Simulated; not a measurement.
## Two states of CrCdF$_{6}$

```yaml
crystal:
  lattice:
    - [2.53915, 1.46598, 4.63536]
    - [-2.53915, 1.46598, 4.63536]
    - [0.00000, -2.93196, 4.63536]
  atoms:
    - { symbol: Cd, position: [0.50000, 0.50000, 0.50000] }
    - { symbol: Cr, position: [0.00000, 0.00000, 0.00000] }
    - { symbol: F, position: [0.22000, 0.63000, 0.92500] }
    - { symbol: F, position: [0.92500, 0.22000, 0.63000] }
    - { symbol: F, position: [0.63000, 0.92500, 0.22000] }
    - { symbol: F, position: [0.78000, 0.37000, 0.07500] }
    - { symbol: F, position: [0.07500, 0.78000, 0.37000] }
    - { symbol: F, position: [0.37000, 0.07500, 0.78000] }
```

Method: r2SCAN, with U_eff = 1.99 eV on Cr d (all-electron-ortho-atomic projectors); PAW, plane waves to 500 eV, 4×4×4 Γ-centred mesh, fermi-dirac occupations (width 0.1 eV), atoms fixed.

State A: no moments (no spin polarisation). State B: Cr2 up (collinear spin).

Question: Compare the two self-consistent states.

Answer: State B is lower by 271.0 meV an atom at zero smearing; in free energy at this smearing B lies -263.0 meV an atom from A.

| state | free energy (meV/atom) | largest moment in a small sphere (μB) | net moment (μB/cell) | gap on mesh (eV) | pressure (GPa) | largest force (eV/Å) |
| --- | --- | --- | --- | --- | --- | --- |
| A | 263.0 | 0.00 | 0.00 | 0.26 | 1.4 | 0.48 |
| B | 0.0 | 1.65 | 2.00 | 1.37 | 2.0 | 0.15 |

Origin: a database entry at a rescaled volume. Caveats: the state breaks the symmetry of the cell; the k mesh is coarse if the cell is a metal; the gap is not wide against the smearing.

Of two timed runs behind this (inputs of 8 atoms), the shorter needed 1.9 min of wall time and the longer 3.3 min, on one thread (processor not recorded). The program was a development build.
